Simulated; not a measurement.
# MgRh

```
CELL_PARAMETERS angstrom
3.09920 0.00000 0.00000
0.00000 3.09920 0.00000
0.00000 0.00000 3.09920
ATOMIC_POSITIONS crystal
Mg 0.00000 0.00000 0.00000
Rh 0.50000 0.50000 0.50000
```

Atoms are numbered in the order listed.

The cell is COD entry 1539836, as deposited and not checked against the literature; nothing was relaxed.

Spin polarisation is left out, and whether a magnetic state lies lower isn't shown here.

Method: DFT, PBE, all-electron LAPW, scalar-relativistic.

The runs use a Γ-centred 13×13×13 k mesh, Fermi–Dirac smearing of 0.05 eV, basis error target 0.25 meV/atom, no spin polarisation.

| Quantity | Value |
| --- | --- |
| Density of states at the Fermi level (0.2 eV bin) | 1.05 states/eV per cell |
| Volume per atom | 14.88 Å³ |

(1) Predict this quantity. Band gap.

(2) Give the computed value. Löwdin charges (with 0.29 e of the cell spilling out of the atomic basis, so their sizes and signs hang on that basis).

(3) Give the computed value. Pressure at this cell.

Results:

(1) none: with an odd electron count and no spin polarisation the bands can't all be full, a metal in this set-up (spin order or a larger cell could open a gap).

(2) Mg1 1.07, Rh2 -0.78 e.

(3) 2.70 GPa.

Run time: the run behind this (2 atoms in its input) took 25 s of wall time on one thread (processor not recorded). The program was a development build.
